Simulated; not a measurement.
The system is Zn2SeS.

```
Se Zn S
1.0
     3.90929    0.00000    0.00000
     0.00000    3.90929    0.00000
     0.00000    0.00000    5.52212
Se Zn S
1 2 1
Direct
  0.00000 0.00000 0.50000
  0.00000 0.50000 0.23694
  0.50000 0.00000 0.76306
  0.50000 0.50000 0.00000
```

The cell comes from a database or a generator and needn't be the stable form of this composition.

Base run:

```yaml
Program: an electronic-structure code
Functional: PBEsol
Potentials_or_basis: all-electron LAPW, scalar-relativistic
Cutoff: 317 eV
Density_cutoff: 1268 eV
Basis_error_allowed: 0.001 eV/atom
k_mesh: 7 × 7 × 5
Occupations: fermi-dirac, width 0.05 eV
Spin: no spin polarisation
```

Its results: band gap on the k mesh 1.49 eV, direct; pressure -1.2 GPa; largest force 0.006 eV/Å.

Q: The run is repeated on the same cell with these changes: functional from PBEsol to LDA; basis error allowed from 0.001 eV/atom to 0.002 eV/atom. What comes out?

A: Band gap on the k mesh 1.37 eV, direct; pressure -3.6 GPa; largest force 0.009 eV/Å.

Caveats: an odd mesh through Γ misses points on the zone boundary, where band edges often lie (some runs).

Not every run made on this cell is shown here.

Wall time of the runs with 4 atoms in the input: PBEsol single point, 18 s on 2 threads of Intel Xeon 6975P-C (Granite Rapids); LDA band structure, 44 s on 2 threads of Arm Neoverse V2. Each time covers all that its run computed. The hosts were shared, so the times are rough. The program was a development build.
